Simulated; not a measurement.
**17O NMR of the central transition in NaLiSi2H4O7**

Cell: a Materials Project structure (computed, not necessarily an observed phase).

Space group C2/c (No. 15); a = 14.5648, b = 8.4190, c = 5.1256 Å, β = 96.68°.

| site | Wyckoff | site symmetry | x | y | z |
| --- | --- | --- | --- | --- | --- |
| Na | 4e | 2 | 0.5000 | 0.6461 | 0.7500 |
| Li | 4e | 2 | 0.5000 | 0.0098 | 0.7500 |
| Si | 8f | 1 | 0.6867 | 0.0972 | 0.5536 |
| H9 | 8f | 1 | 0.8482 | 0.8995 | 0.5249 |
| H13 | 8f | 1 | 0.4168 | 0.3047 | 0.7299 |
| O17 | 8f | 1 | 0.5772 | 0.1292 | 0.5116 |
| O21 | 8f | 1 | 0.7207 | 0.0454 | 0.8624 |
| O25 | 4c | -1 | 0.2500 | 0.7500 | 0.5000 |
| O27 | 8f | 1 | 0.4134 | 0.3912 | 0.5991 |

One atom of each set is listed; the run and its k-mesh use a cell of 30 atoms with edges of 8.41, 8.41, 5.13 Å.

The numbers come from a DFT calculation (r2SCAN, plane waves and PAW, scalar-relativistic, 500 eV cutoff, Γ-centred 3×3×4 k-points, Fermi–Dirac smearing 0.02 eV).

17O has I = 5/2 and Q = -25.58 mb (Pyykkö 2018); at 16.4 T its Larmor frequency is ν₀ = 94.7 MHz. Only the quadrupole interaction is simulated: positions count from each site's isotropic chemical shift, and shift anisotropy, dipolar and J coupling are left out, though they dominate static lines narrower than about 10 kHz.

(1) Give C_Q, η, the quadrupolar product P_Q = |C_Q|(1 + η²/3)^½, the second-order isotropic shift and the breadth of the pattern (static powder) for each O site.

Answers

(1) 

```tsv
site	first shell	C_Q (MHz)	η	P_Q (MHz)	δ_QIS (ppm)	breadth (kHz)
O17	1 Si at 1.61 Å, 2 Li at 2.02 Å; also 1 H at 1.98 Å, 1 Na at 2.51 Å	-2.71	0.30	2.75	-5.04	3.06
O21	2 Si at 1.66 Å, angle 132°; also 1 H at 2.00 Å, 1 Li at 3.21 Å	-5.03	0.54	5.27	-18.6	12.4
O25	2 Si at 1.62 Å, angle 180°	-6.23	0.06	6.24	-26.0	13.5
O27	2 H at 0.98–0.99 Å, angle 107°; also 2 Na at 2.33–2.56 Å	8.92	0.84	9.92	-65.8	46.5
```

δ_QIS = −(ν_Q²/30ν₀²)[I(I+1) − 3/4](1 + η²/3) × 10⁶ ppm with ν_Q = 3|C_Q|/[2I(2I−1)]; it falls as 1/B₀² in ppm, and the breadth as 1/B₀ in kHz.

At O17 V_zz points along its shortest bond, to Si (within 4°). At O21 V_zz runs parallel to the line that joins its two neighbours (within 3°). At O25 V_zz points along the line of its two bonds (within 3°).

At this cell the principal stresses reach 5 GPa in size with r2SCAN, which can matter for small gradients. The largest force is 0.6 eV/Å, so the atoms aren't at the calculated equilibrium and relaxing them would move these values.

The run took 94 s of wall time (94 s of CPU time) and 1.4 GiB at its peak, on 1 thread of Arm Neoverse V1 (aarch64; 8 cores open to the job, memory cap 2.5 GiB, no GPU), a shared host with a load of 0.5 a core.
